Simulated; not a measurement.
A relaxation computed with an electronic-structure code, from input to last step.

```yaml
crystal:
  lattice:
    - [4.6495, -2.368, 0.0]
    - [4.6495, 2.368, 0.0]
    - [-4.27315, 0.0, 7.91292]
  atoms:
    - { symbol: Ba, position: [0.8554, 0.1446, 0.25] }
    - { symbol: Ba, position: [0.1446, 0.8554, 0.75] }
    - { symbol: S, position: [0.8058, 0.5148, 0.0206] }
    - { symbol: S, position: [0.4852, 0.1942, 0.4794] }
    - { symbol: S, position: [0.1942, 0.4852, 0.9794] }
    - { symbol: S, position: [0.5148, 0.8058, 0.5206] }
basis:
  ecutwfc: 420
kpoints:
  mp_grid: { grid: [8, 8, 4] }
hamiltonian:
  xc: pbe
scf:
  occupations: { method: gaussian, width: 0.02 }
output:
  forces: true
  stress: true
  eigenvalues: true
relax:
  adjacent_minimum: "off"
  f_tol: 0.01
  max_steps: 40
```

```bash
dft run input.yaml --threads 1 --pin off --max-ram 2560MiB --backend cpu --events-out ev --progress --plain --runs-dir out
```

Theory: DFT PBE, scalar-relativistic, plane waves, PAW.

Of 3 frames 3 are shown, positions in Å and forces in eV/Å; the SCF threshold varies from step to step.

```xyz
6
Lattice="4.6495 -2.3680 0.0000 4.6495 2.3680 0.0000 -4.2732 0.0000 7.9129" Properties=species:S:1:pos:R:3:forces:R:3 pbc="T T T" step=1 free_energy_over_end_meV_per_atom=0.57
Ba    3.5812   -1.6832    1.9782    0.0000   -0.0495    0.0000
Ba    1.4446    1.6832    5.9347    0.0000    0.0495    0.0000
S     6.0521   -0.6891    0.1630   -0.0654    0.0430    0.0734
S     1.1103   -0.6891    3.7935    0.0654    0.0430   -0.0734
S    -1.0263    0.6891    7.7499    0.0654   -0.0430   -0.0734
S     3.9155    0.6891    4.1195   -0.0654   -0.0430    0.0734
6
Lattice="4.6495 -2.3680 0.0000 4.6495 2.3680 0.0000 -4.2732 0.0000 7.9129" Properties=species:S:1:pos:R:3:forces:R:3 pbc="T T T" step=2 free_energy_over_end_meV_per_atom=0.05
Ba    3.5812   -1.6991    1.9782    0.0000    0.0082    0.0000
Ba    1.4446    1.6991    5.9347    0.0000   -0.0082    0.0000
S     6.0527   -0.6869    0.1756   -0.0392    0.0251    0.0174
S     1.1097   -0.6869    3.7808    0.0392    0.0251   -0.0174
S    -1.0268    0.6869    7.7373    0.0392   -0.0251   -0.0174
S     3.9161    0.6869    4.1321   -0.0392   -0.0251    0.0174
6
Lattice="4.6495 -2.3680 0.0000 4.6495 2.3680 0.0000 -4.2732 0.0000 7.9129" Properties=species:S:1:pos:R:3:forces:R:3 pbc="T T T" step=3 free_energy_over_end_meV_per_atom=0.00
Ba    3.5812   -1.6975    1.9782    0.0000    0.0010    0.0000
Ba    1.4446    1.6975    5.9347    0.0000   -0.0010    0.0000
S     6.0517   -0.6855    0.1788    0.0008    0.0016   -0.0001
S     1.1107   -0.6855    3.7777   -0.0008    0.0016    0.0001
S    -1.0258    0.6855    7.7341   -0.0008   -0.0016    0.0001
S     3.9151    0.6855    4.1353    0.0008   -0.0016   -0.0001
```

It took 66 s on 1 thread of Arm Neoverse V1, on a shared host, peak memory 0.59 GiB.